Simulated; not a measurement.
A (001) slab of CaAl$_{2}$Ge$_{2}$ (P-3m1 (No. 164)), 10 planes, outer planes Al (top) and Al (bottom), with 10 atoms (Ca2Al4Ge4) in a surface cell of A = 15.310 Å², as cut from the bulk:

```
CELL_PARAMETERS angstrom
4.20459 0.00000 0.00000
-2.10230 3.64128 0.00000
0.00000 0.00000 27.48134
ATOMIC_POSITIONS crystal
Al 0.33333 0.66667 0.27291
Ge 0.66667 0.33333 0.30226
Ca 0.00000 0.00000 0.36973
Ge 0.33333 0.66667 0.43721
Al 0.66667 0.33333 0.46655
Al 0.33333 0.66667 0.53345
Ge 0.66667 0.33333 0.56279
Ca 0.00000 0.00000 0.63027
Ge 0.33333 0.66667 0.69774
Al 0.66667 0.33333 0.72709
```

Computed with DFT PBE, scalar-relativistic, plane waves, PAW. Plane waves to 420 eV, a k mesh through Γ of 9×9×1 on the computed 10-atom cell and Gaussian smearing (0.10 eV); no spin polarisation. The cell repeats along c with a dipole correction in the vacuum.

Against the same 10 atoms in the bulk, the slab as cut lies 1.818 eV higher and the relaxed slab 1.449 eV higher.

(1) Work out the surface energy before and after relaxation.

(2) What is the ideal work of this cut, per area?

## Answers

(1) The slab has two faces, so γ = (E_slab − N·E_bulk)/(2A), the mean of both. As cut: 1.818/(2 × 15.310) = 0.0594 eV/Å², and 1 eV/Å² = 16.02 J/m², so γ = 0.95 J/m². Relaxed: 1.449/(2 × 15.310) = 0.0473 eV/Å² = 0.76 J/m². Relaxation recovers 20 % of the cost of cutting.

(2) Griffith's ideal work is 2γ: 1.90 J/m² if the new faces stay rigid, 1.52 J/m² if they relax. Other cuts parallel to this plane can cost less. One thickness was run, 10 planes, so γ can still shift with it.

Wall time of the runs, where recorded: PBE single point (2 runs, 5 to 10 atoms), 5.5 to 31 s each; PBE cell relaxation (5 atoms), 52 s; PBE relaxation (10 atoms), 2.5 min. They ran on one thread of Intel Xeon Platinum 8488C (Sapphire Rapids), where recorded. The times give a sense of scale, and aren't a controlled comparison. Some hosts were shared with other jobs. The program was a development build.
